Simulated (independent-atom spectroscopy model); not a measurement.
# ZrRu: ion backscattering

Material: ZrRu, density 9.302 g/cm³ (from a cell in the Crystallography Open Database). Calculated for a thin film: kinematic factor at the mean atomic weight, Rutherford cross section in the laboratory frame with L'Ecuyer screening, area = atoms × cross section. Energy loss, isotope splitting and nuclear resonances are left out, resolution is ideal, and atoms about as light as the ion give no peak.

Conditions: 2.3 MeV ⁴He ions, scattering angle 170°.

```
energy (keV)  assignment  relative intensity  kinematic factor  cross section (b/sr)
        1932          Zr                82.7            0.8401                  1.58
        1965          Ru               100.0            0.8545                  1.91
```

Q: How do the shares of the listed intensity compare with the atomic fractions?

A: Ru: 54.7 % of the intensity, 50.0 % of the atoms; Zr: 45.3 % of the intensity, 50.0 % of the atoms. The Rutherford cross section grows roughly as Z².
